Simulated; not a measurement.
# ScGa3 (Pm-3m): settings compared

One crystal, ScGa3, is run at these levels: RPBE, revPBE+D3(BJ), PBE; tasks: single point, atomic charges.

Everything below comes from runs of the program. Logs are shortened: lines on timing, memory, paths and dates and some standing lists are left out, and cuts for length are marked.

**1. Starting point**

It takes space group Pm-3m (No. 221, cubic). The conventional cell has a = 4.095 Å, b = 4.095 Å, c = 4.095 Å, α = 90.00°, β = 90.00°, γ = 90.00°. Ga (site symmetry 4/mmm) has 8 Ga at 2.90 Å and 4 Sc at 2.90 Å as nearest neighbours. Sc (site symmetry m-3m) is surrounded by 12 Ga at 2.90 Å.

**2. Single point, RPBE**

Input file input.yaml:

```yaml
crystal:
  lattice:
    - [4.095, 0.0, 0.0]
    - [0.0, 4.095, 0.0]
    - [0.0, 0.0, 4.095]
  atoms:
    - { symbol: Ga, position: [0.5, 0.5, 0.0] }
    - { symbol: Ga, position: [0.5, 0.0, 0.5] }
    - { symbol: Ga, position: [0.0, 0.5, 0.5] }
    - { symbol: Sc, position: [0.0, 0.0, 0.0] }
hamiltonian:
  xc: rpbe
  pseudopotentials: { kind: paw }
kpoints:
  mp_grid: { grid: [7, 7, 7] }
scf:
  occupations: { method: gaussian, width: 0.02 }
output:
  forces: true
  stress: true
  eigenvalues: true
```

Potentials or basis: built-in PAW.

Launch:

```
> dft run input.yaml --threads 2 --pin off --max-ram 5632MiB --backend cpu --events-out ev --progress --plain --runs-dir out
```

What it wrote:

```text
Warning: RAYON_NUM_THREADS=2 ignored (pool sized by the plan → 2); use --threads N
Engine: dft, aarch64-unknown-linux-gnu
Pseudopotentials: kind: paw
Pseudopotential: Ga, paw, valence charge 13, recommended cutoff 420 eV (normal), Ga.paw
Pseudopotential: Sc, paw, valence charge 11, recommended cutoff 420 eV (normal), Sc.paw
Functional definition: RPBE
  parameter kappa = 0.804
  parameter beta = 0.06672455060314922
  exchange = rpbe_x(kappa = kappa, mu = beta*pi^2/3)
  correlation = pbe_c(beta = beta)
Crystal: 4 atoms, lattice volume = 68.669 Å³
Basis set: ecut = 420 eV, 1357 PW (Γ), exchange–correlation on 60×60×60 points (8 copies of the dense FFT grid, shifted against one another)
Bands: 30, of which v1, the nominal top of the filled ones, is band 25 counted from 1 (24 counted from 0)
Symmetry: 48 space group operations
Space group: Pm-3m (ITA 221), of the structure as read, at distance tolerance 4.1e-5 Å
k-points: 20 of 343
Non-local potential: Ga, projectors of the file, l = 0: 2, l = 1: 2, l = 2: 3, l = 3: 1
Non-local potential: Sc, projectors of the file, l = 0: 3, l = 1: 2, l = 2: 3, l = 3: 1
PAW form: soft (Blöchl's): semilocal exchange-correlation on the pseudo side does not see the compensation charge
PAW frozen core: Ga, regenerated for the run's functional, and the local potential with it (the file was generated under x = pbe(κ = 0.804, μ = 0.2195149727645171), c = pbe(β = 0.06672455060314922))
PAW frozen core: Sc, regenerated for the run's functional, and the local potential with it (the file was generated under x = pbe(κ = 0.804, μ = 0.2195149727645171), c = pbe(β = 0.06672455060314922))
PAW one-centre angular grid: Ga, 590 points (default); XC on 64 Gauss nodes
PAW one-centre angular grid: Sc, 590 points (default); XC on 64 Gauss nodes
Initial density: superposition of atomic densities (neutral atoms: chi_scale 0, normalization atom), corrected by the library's trained network
Initial wavefunctions: pseudopotential atomic-orbital guess
Functional: x = rpbe, c = pbe(β = 0.06672455060314922)
SCF iter   1: F=—  HF=-13507.764099 eV  |F-HF|=—  |Δ(HF+E_count)|=         —  Δρ=6.45e-3  dr2=4.32e-2  ethr=1.77e-3  ⟨swp⟩=6.0  Hψ=2229  notcnv=0
preconditioner: auto → Kerker (q_TF=auto, 2.588 Å⁻¹)  [metal: Δε(μ)=0.013 eV  Ē_g=15.933 eV  σ=0.020 eV  W_gap=0.36  n_scr=18 (ndim 8)  ℏωp=31.0 eV  f_vac=0.000  D(μ)=8.72/eV (n_scr^D=122)]
SCF iter   2: F=—  HF=-13507.757965 eV  |F-HF|=—  |Δ(HF+E_count)|=   6.13e-3  Δρ=2.18e-3  dr2=3.71e-3  ethr=8.64e-5  ⟨swp⟩=2.0  Hψ=842  notcnv=0  defer=16
SCF iter   3: F=—  HF=-13507.757615 eV  |F-HF|=—  |Δ(HF+E_count)|=   3.50e-4  Δρ=1.26e-3  dr2=1.10e-3  ethr=7.42e-6  ⟨swp⟩=2.0  Hψ=693  notcnv=0  defer=16
SCF iter   4: F=—  HF=-13507.757576 eV  |F-HF|=—  |Δ(HF+E_count)|=   3.94e-5  Δρ=4.67e-4  dr2=1.63e-4  ethr=2.20e-6  ⟨swp⟩=2.0  Hψ=1147  notcnv=0  defer=16
SCF iter   5: F=—  HF=-13507.757456 eV  |F-HF|=—  |Δ(HF+E_count)|=   1.20e-4  Δρ=1.61e-4  dr2=1.59e-5  ethr=3.27e-7  ⟨swp⟩=2.0  Hψ=1004  notcnv=0  defer=16
SCF iter   6: F=—  HF=-13507.757432 eV  |F-HF|=—  |Δ(HF+E_count)|=   2.31e-5  Δρ=2.83e-5  dr2=4.39e-7  ethr=3.18e-8  ⟨swp⟩=3.0  Hψ=1075  notcnv=0  defer=16
SCF iter   7: F=-13507.757433 eV  HF=-13507.757433 eV  |F-HF|=1.16e-8  |Δ(HF+E_count)|=   1.55e-7  Δρ=5.99e-6  dr2=2.42e-8  ethr=2.00e-10  ⟨swp⟩=6.7  Hψ=2290  notcnv=0
SCF 1 converged in 7 iterations: F = -13507.757433 eV  dr2 = 2.42e-8
SCF converged after 7 iterations
Free energy (F): -13507.757433 eV
Harris-Foulkes:  -13507.757433 eV  (|F-HF|=1.16e-8)
Internal energy: -13507.755203 eV  (E = F + TS)
E sigma→0 (E₀):  -13507.756318 eV
Entropy (-TS):   -0.002230 eV (-0.558 meV/atom)
Fermi energy:    12.002801 eV
--- Per-component energies (eV) ---
  E_band       = -163.010149
  E_kinetic    = 611.309131
  E_local      = -5852.368836  (includes V_loc(G=0)·N_el)
  E_nonlocal   = 1350.701528
  E_hartree    = 2685.601554
  E_xc         = -315.142377
  E_vxc        = -306.674818  (∫ρ·V_xc dr)
  E_paw        = -6937.352557  (= ΣΔE_a)
  E_vpaw       = -1337.175052  (= ΣTr[D̂ρ^β])
  E_aug_tail   = -0.000377  (compensation charges beyond the density's cutoff)
  E_ewald      = -5050.078961
  E_core_change = -0.424307  (= ΣΔE_core)
  E_smearing   = -0.002230  (= −TS)
  E_closure    = -0.000000  (closes the sum)
  Σ components = -13507.757433   (vs F -13507.757433, Δ=0.00e0)
--- Forces (eV/Å), atoms counted from 1 ---
  atom   1  Ga     0.00000000     0.00000000    -0.00000000
  atom   2  Ga     0.00000000    -0.00000000    -0.00000000
  atom   3  Ga     0.00000000    -0.00000000     0.00000000
  atom   4  Sc    -0.00000000    -0.00000000    -0.00000000
  max |Σ_I F_I| component: 3.39e-29 eV/Å
--- Stress (GPa, compression-positive) ---
        3.569353       0.000000       0.000000
        0.000000       3.569353       0.000000
        0.000000      -0.000000       3.569353
  P = ⅓ Tr σ = 3.5694 GPa (35.694 kbar)
--- Band table (eV; the first three rows and the last of 20) ---
  k-point 0: bands = ["-37.4339", "-16.0453", "-16.0453", "-16.0453", "-3.1137", "-3.0917", "-3.0917", "-3.0917", "-2.9649", "-2.9649", "-2.8287", "-2.8287", "-2.8287", "-2.7634", "-2.7634", "-2.6533", "-2.6388", "-2.6388", "-2.6388", "1.0799", "8.8772", "8.8772", "10.0433", "10.0433", "10.0433", "13.7497", "13.7497", "13.7497", "15.0508", "15.5625"]
  k-point 1: bands = ["-37.4337", "-16.0513", "-16.0451", "-16.0451", "-3.0966", "-3.0867", "-3.0726", "-3.0726", "-2.9591", "-2.9492", "-2.8335", "-2.8274", "-2.8274", "-2.7750", "-2.7631", "-2.6640", "-2.6627", "-2.6627", "-2.6388", "1.2689", "7.5411", "9.0347", "10.1075", "10.1075", "11.0782", "13.6009", "13.6009", "13.7693", "14.4253", "15.3909"]
  k-point 2: bands = ["-37.4332", "-16.0648", "-16.0446", "-16.0446", "-3.0745", "-3.0527", "-3.0183", "-3.0183", "-2.9447", "-2.9081", "-2.8448", "-2.8260", "-2.8260", "-2.8086", "-2.7631", "-2.7261", "-2.7261", "-2.6931", "-2.6387", "1.8258", "5.7901", "9.5098", "10.2451", "10.2451", "12.2669", "12.8358", "13.4229", "13.4229", "13.8144", "15.4488"]
  k-point 19: bands = ["-37.4307", "-16.0666", "-16.0661", "-16.0661", "-3.0178", "-3.0022", "-3.0022", "-3.0005", "-2.9366", "-2.9366", "-2.9226", "-2.8335", "-2.8176", "-2.8176", "-2.7896", "-2.7896", "-2.6751", "-2.6751", "-2.6590", "5.5254", "6.4066", "6.4066", "8.0634", "9.1013", "9.1013", "9.2346", "14.5778", "14.5778", "14.7029", "15.6449"]
```

It took 1.4 s on 2 threads of Arm Neoverse V2, shared host; peak memory 0.35 GiB.

What came out:

* Free energy: -13507.7574 eV
* Pressure: 3.6 GPa
* Band gap on the k mesh: none (metal or under the smearing width)

Caveat: the PAW data sets come from PBE, with cores solved anew for the run's functional, which leaves a small shift of forces and pressure.

**3. Atomic charges, revPBE+D3(BJ)**

Edit input.yaml of step 2 so:

```diff
@@ -11,4 +11,5 @@
 hamiltonian:
-  xc: rpbe
+  xc: revpbe
   pseudopotentials: { kind: paw }
+  dispersion: d3bj
 kpoints:
@@ -16,3 +17,3 @@
 scf:
-  occupations: { method: gaussian, width: 0.02 }
+  occupations: { method: methfessel_paxton, width: 0.2 }
 output:
@@ -21 +22,7 @@
   eigenvalues: true
+  bader: true
+  populations: intrinsic
+  write_density: true
+  write_potential: true
+  elf: true
+  volumetric_format: npy
```

Potentials or basis: built-in PAW.

Launch:

```
> dft run input.yaml --threads 2 --pin off --max-ram 5632MiB --backend cpu --events-out ev --progress --plain --runs-dir out
```

What it wrote:

```text
Warning: RAYON_NUM_THREADS=2 ignored (pool sized by the plan → 2); use --threads N
[... 4 set-up lines as earlier in the session ...]
Functional definition: revPBE
  parameter kappa = 1.245
[... 1 set-up line as earlier in the session ...]
  exchange = pbe_x(kappa = kappa, mu = beta*pi^2/3)
[... 1 set-up line as earlier in the session ...]
Crystal: 4 atoms, lattice volume = 68.669 Å³
Basis set: ecut = 420 eV, 1357 PW (Γ), exchange–correlation on 60×60×60 points (8 copies of the dense FFT grid, shifted against one another)
[... 62 lines left out ...]
  k-point 1: bands = ["-37.4484", "-16.0831", "-16.0769", "-16.0769", "-3.1236", "-3.1119", "-3.0977", "-3.0977", "-2.9813", "-2.9714", "-2.8558", "-2.8498", "-2.8498", "-2.8008", "-2.7889", "-2.6876", "-2.6876", "-2.6858", "-2.6636", "1.2349", "7.5054", "8.9949", "10.0766", "10.0766", "11.0428", "13.5595", "13.5595", "13.7251", "14.3790", "15.3481"]
  k-point 2: bands = ["-37.4479", "-16.0966", "-16.0764", "-16.0764", "-3.0998", "-3.0795", "-3.0432", "-3.0432", "-2.9670", "-2.9302", "-2.8671", "-2.8485", "-2.8485", "-2.8344", "-2.7889", "-2.7510", "-2.7510", "-2.7149", "-2.6635", "1.7916", "5.7556", "9.4698", "10.2126", "10.2126", "12.2287", "12.7928", "13.3873", "13.3873", "13.7698", "15.4027"]
  k-point 19: bands = ["-37.4454", "-16.0984", "-16.0979", "-16.0979", "-3.0436", "-3.0280", "-3.0280", "-3.0229", "-2.9602", "-2.9602", "-2.9462", "-2.8593", "-2.8433", "-2.8433", "-2.8116", "-2.8116", "-2.6985", "-2.6985", "-2.6824", "5.4879", "6.3676", "6.3676", "8.0296", "9.0762", "9.0762", "9.2049", "14.5274", "14.5274", "14.6669", "15.5951"]
--- intrinsic populations: 4 sites ---
  site symbol       q [e]
     0     Ga     13.2134
     1     Ga     13.2134
     2     Ga     13.2134
     3     Sc     10.3597
  spilling = -0.000000 (of n_electrons = 50.000000)
--- Bader charges: 4 sites ---
  site symbol  charge [e]  shift [e]
     0     Ga     -0.4437     0.0001
     1     Ga     -0.4437     0.0001
     2     Ga     -0.4437     0.0001
     3     Sc      1.3310     0.0002
  estimated error of the sums over rays = 2.0e-4 e
```

bader_charges.tsv:

```text
# site	symbol	x_ang	y_ang	z_ang	partial_charge_e	electrons	volume_ang3	relative_density_drop	shared_charge_e	partial_wave_shift_e
# quadrature_error_electrons = 2.0e-4
0	Ga	2.0475	2.0475	0.0000	-0.44365	31.44365	19.02	-	-0.44365	0.00006
1	Ga	2.0475	0.0000	2.0475	-0.44365	31.44365	19.02	-	-0.44365	0.00006
2	Ga	0.0000	2.0475	2.0475	-0.44365	31.44365	19.02	-	-0.44365	0.00006
3	Sc	0.0000	0.0000	0.0000	1.33096	19.66904	11.60	-	1.33096	0.00018
```

Run time: 7.7 s. Hardware: 2 threads of Arm Neoverse V2, shared host; peak memory 0.37 GiB.

What came out:

```yaml
Free_energy: -13504.6405 eV
Pressure: -3.8 GPa
Band_gap_on_the_k_mesh: none (metal or under the smearing width)
Bader_charges: Ga -0.44; Sc +1.33 e
```

Levels at points of the mesh, in eV from the Fermi level:
| k point | band 22 | band 23 | band 24 | band 25 | band 26 | band 27 | band 28 | band 29 |
| --- | --- | --- | --- | --- | --- | --- | --- | --- |
| (0.00, 0.00, 0.00) | -3.11 | -1.94 | -1.94 | -1.94 | 1.76 | 1.76 | 1.76 | 3.07 |

Caveat: pairwise dispersion overbinds metals, which lowers pressure and volume; the PAW data sets come from PBE, with cores solved anew for the run's functional, which leaves a small shift of forces and pressure.

**4. Single point, PBE**

Edit input.yaml of step 3 so:

```diff
@@ -11,5 +11,4 @@
 hamiltonian:
-  xc: revpbe
+  xc: pbe
   pseudopotentials: { kind: paw }
-  dispersion: d3bj
 kpoints:
@@ -17,3 +16,3 @@
 scf:
-  occupations: { method: methfessel_paxton, width: 0.2 }
+  occupations: { method: gaussian, width: 0.05 }
 output:
@@ -22,4 +21,2 @@
   eigenvalues: true
-  bader: true
-  populations: intrinsic
   write_density: true
```

Launch:

```
> dft run input.yaml --threads 2 --pin off --max-ram 5632MiB --backend cpu --events-out ev --progress --plain --runs-dir out
```

Run time: 1.8 s. Hardware: 2 threads of Arm Neoverse V2, shared host; peak memory 0.36 GiB.

The run converged. Its results:

- Free energy: -13486.8220 eV
- Pressure: 1.3 GPa
- Band gap on the k mesh: none (metal or under the smearing width)

Levels at points of the mesh, in eV from the Fermi level:
```
           k point  band 23  band 24  band 25  band 26  band 27  band 28
(0.00, 0.00, 0.00)    -1.93    -1.93    -1.93     1.74     1.74     1.74
```

**5. Summary**

| task | level | smearing | gap on the mesh (eV) | pressure (GPa) |
| --- | --- | --- | --- | --- |
| single point | RPBE | gaussian 0.02 eV | none | 3.6 |
| atomic charges | revPBE+D3(BJ) | methfessel-paxton 0.2 eV | none | -3.8 |
| single point | PBE | gaussian 0.05 eV | none | 1.3 |

Alike in all rows: potentials or basis built-in PAW; no spin polarisation; cell as given; k mesh 7 × 7 × 7; cutoff (eV) 420.

Every run on the cell as given and a fine mesh finds a metal. The pressure there spans -3.8 GPa (revPBE+D3(BJ)) to 3.6 GPa (RPBE); a positive pressure means that this level wants a larger cell, a negative one a smaller.

Caveats: the PAW data sets come from PBE, with cores solved anew for the run's functional, which leaves a small shift of forces and pressure (some runs); pairwise dispersion overbinds metals, which lowers pressure and volume (some runs).

Absolute energies hang on the potentials; compare differences alone.
